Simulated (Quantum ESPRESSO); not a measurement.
The system is AlP.

```
P Al
1.0
     0.00000    2.72550    2.72550
     2.72550    0.00000    2.72550
     2.72550    2.72550    0.00000
P Al
1 1
Direct
  0.75000 0.75000 0.75000
  0.00000 0.00000 0.00000
```

Base run:

| Property | Result |
| --- | --- |
| Program | Quantum ESPRESSO 7.5 |
| Functional | PBEsol |
| Potentials or basis | GBRV 1.5 PBEsol |
| Cutoff | 612 eV |
| Density cutoff | 4898 eV |
| k mesh | 8 × 8 × 8, shifted |
| Occupations | fermi-dirac, width 0.05 eV |
| Spin | no spin polarisation |

Its results: pressure 0.8 GPa; electronic dielectric tensor (diagonal) 8.32.

Task: After a change of settings the same cell gave: pressure -0.9 GPa; electronic dielectric tensor (diagonal) 8.38. Which change was it?
A. functional from PBEsol to AM05; potentials or basis from GBRV 1.5 PBEsol to GBRV 1.5 PBE
B. functional from PBEsol to BLYP; potentials or basis from GBRV 1.5 PBEsol to GBRV 1.5 PBE
C. functional from PBEsol to WC; potentials or basis from GBRV 1.5 PBEsol to GBRV 1.5 PBE
D. functional from PBEsol to LDA; potentials or basis from GBRV 1.5 PBEsol to GBRV 1.5 LDA

Result: D.

Cost: 6 timed runs behind this (inputs of 2 atoms) took 49 to 70 s of wall time each (median 68 s), on one thread of Intel Xeon 6975P-C (Granite Rapids). The hosts were shared with other jobs.
